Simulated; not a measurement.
**Ionic part of the dielectric constant of BP at 18 GPa, mode by mode**

All numbers below come from an electronic-structure code, DFT PBEsol, scalar-relativistic, plane waves, PAW. Plane waves to 420 eV; Γ-centred k mesh 12×12×8; fixed occupations. No spin polarisation. Phonons by linear response, acoustic sum rule imposed.

The structure is hexagonal, space group P6_3mc (No. 186). Conventional cell: a = 3.084 Å, b = 3.084 Å, c = 5.124 Å, α = 90.00°, β = 90.00°, γ = 120.00°. Around B (site symmetry 3m) lie 4 P at 1.90 to 1.91 Å. P (site symmetry 3m) has 4 B at 1.90 to 1.91 Å as nearest neighbours.

Other phases may be more stable at this pressure. The bands were filled as in an insulator; under compression the gap may have closed between mesh points.

The primitive cell has V = 42.22 Å³ and ε∞,xx = 9.126. Each polar mode adds Δε = (4.92064×10⁷/V)·S/ν² along x, with S its oscillator strength in e²/amu, ν in cm⁻¹ and V in Å³.

Question: From these modes, find each Δε and ε0,xx.
```
ν (cm⁻¹) S_xx (e²/amu)
   882.5         0.1885
```

Answer:
```json
{"ν (cm⁻¹)": "882.5", "Δε": "0.28"}
```

The sum is 0.282, so ε0,xx = 9.41; the run's tensor has 9.41.

Question: Where do the longitudinal modes lie for a wave vector along x?

Answer: At 896 cm⁻¹. The Lyddane–Sachs–Teller product Π(ν_LO/ν_TO)² = 1.03 matches ε0/ε∞ = 1.03.

This wurtzite form isn't the usual stable structure of the compound at low pressure.

Cost: 1 run of about 2.2 core-minutes, on Intel Xeon Platinum 8488C (Sapphire Rapids) (shared hosts).